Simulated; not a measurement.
## LiPd: atom 2 slides by one cell vector a

These are results of DFT, PBEsol, all-electron LAPW, scalar-relativistic, not measurements.

Command: `dft run input.yaml --threads 4 --pin off --max-ram 4096MiB --backend cpu --events-out ev --progress --plain --runs-dir out` The run took 9.5 min on 4 threads of Arm Neoverse V2 (shared host), peak memory 2.8 GiB.

```yaml
crystal:
  lattice:
    - [2.7673, 0.0, 0.0]
    - [-1.38365, 2.3965520999, 0.0]
    - [0.0, 0.0, 4.1306]
  atoms:
    - { symbol: Li, position: [0.0, 0.0, 0.0] }
    - { symbol: Pd, position: [0.3333333333, 0.6666666667, 0.5] }
kpoints:
  mp_grid: { grid: [9, 9, 6] }
scf:
  occupations: { method: fermi_dirac, width: 0.05 }
hamiltonian:
  xc: pbesol
  pseudopotentials: { kind: all_electron, lapw: { basis_error: 0.001 } }
output:
  forces: true
neb:
  images: 5
  f_tol: 0.05
  max_iterations: 40
  relax_end_points: true
  final_atoms:
    - { symbol: Li, position: [0.0, 0.0, 0.0] }
    - { symbol: Pd, position: [1.3333333333, 0.6666666667, 0.5] }
```

Spin polarisation is left out, and whether a magnetic state lies lower isn't shown here.

The geometry is COD entry 1523155, unchecked; take it as a test cell.

Energies of the images in meV per cell, from the first image of the last iteration (-137444.3140 eV):

```tsv
iteration	image 0	image 1	image 2	image 3	image 4	image 5	image 6
0	0	88	276	380	276	88	0
1	0	65	155	203	155	65	0
2	0	58	66	24	66	58	0
```

Give the energy profile of the last iteration and its highest point.

0, 42, 78, 19, 46, 68, 0 meV; the highest image, number 2, lies 78 meV over the first. All periodic images of the moving atoms move together, so this isn't the barrier of a lone defect. With so few images, further maxima between them can be missed.

What are the positions (Å) and forces (eV/Å) of that image?


```
Li    0.1239    0.1967    0.0000     0.005  -0.010   0.000
Pd    0.7986    1.4010    2.0653    -0.005   0.010   0.000
```
